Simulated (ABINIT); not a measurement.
The system is SiC (Moissanite 3C).

```
Si C
1.0
     0.00000    2.17900    2.17900
     2.17900    0.00000    2.17900
     2.17900    2.17900    0.00000
Si C
1 1
Direct
  0.00000 0.00000 0.00000
  0.75000 0.75000 0.75000
```

Program: ABINIT 10.8.3 (patched build). Alike in all runs: no spin polarisation; cell as given.

Order these runs on this cell by their pressure, lowest first.
A. level PBE; potentials or basis SG15 NC PBE v1.2; k mesh 8 × 8 × 8; cutoff (eV) 1116; smearing fermi-dirac 0.05 eV
B. level LDA; potentials or basis PseudoDojo NC SR LDA v0.4.1 standard; k mesh 6 × 6 × 6, with 4 shifts; cutoff (eV) 1007; smearing fixed; stop of the response cycle (tolvrs) 1e-08; acoustic sum rule (asr) 2
C. level PBEsol; potentials or basis PseudoDojo NC SR PBEsol v0.4.1 standard; k mesh 6 × 6 × 6, with 4 shifts; cutoff (eV) 1007; smearing fixed; stop of the response cycle (tolvrs) 1e-08; acoustic sum rule (asr) 1

B (-5.2 GPa), C (-0.4 GPa), A (3.5 GPa).

Caveats: the cell is more than 3 GPa from zero pressure, which shifts response properties (some runs).

Not every run made on this cell is shown here.

Run times: 3 timed runs behind this (inputs of 2 atoms) took 11 s to 5.6 min of wall time each, on one thread of various Arm Neoverse and Intel Xeon processors. For example: PBE single point, 11 s. The hosts were shared with other jobs, which can slow a run.
